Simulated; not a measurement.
Runs of the program on Cr3GaN. The structure is cubic, space group Pm-3m (No. 221). Conventional cell: a = 3.829 Å, b = 3.829 Å, c = 3.829 Å, α = 90.00°, β = 90.00°, γ = 90.00°. Around Ga (site symmetry m-3m) lie 12 Cr at 2.71 Å. Cr (site symmetry 4/mmm) has 2 N at 1.91 Å as nearest neighbours. N (site symmetry m-3m) has 6 Cr at 1.91 Å as nearest neighbours. The cell comes from a database or a generator and needn't be the stable form of this composition.

```tsv
spin	fixed moment (μB)	pressure (GPa)	moment (μB)
collinear, ferromagnetic start	11.2	43.1	11.20
collinear, ferromagnetic start	18.0	116.6	18.00
collinear, ferromagnetic start	4.5	-1.8	4.50
collinear, program default start	0.0	-9.9	0.00
collinear, ferromagnetic start	6.8	(a)	6.80
```

Alike in all rows: task single point; level PBEsol; potentials or basis built-in PAW; cell as given; k mesh 6 × 6 × 6; cutoff (eV) 420; smearing fermi-dirac 0.05 eV.

**Question.** Fill in the values left out.

**Answer.** (a) 7.5.

Caveats: the total moment is fixed, so each spin has its own Fermi level; the PAW data sets come from PBE, with cores solved anew for the run's functional, which leaves a small shift of forces and pressure; the thresholds are loose for stress; the pressure on the cell as given is tens of GPa (some runs).

Time and hardware: 5 timed runs behind this (PBEsol single point; inputs of 5 atoms) took 1.8 to 4.3 s of wall time each (median 3.3 s), on 2 threads of Arm Neoverse V2. Launch command: `dft run input.yaml --threads 2 --pin off --max-ram 5632MiB --backend cpu --events-out ev --progress --plain --runs-dir out`. The hosts were shared, so the times are rough. The program was a development build.
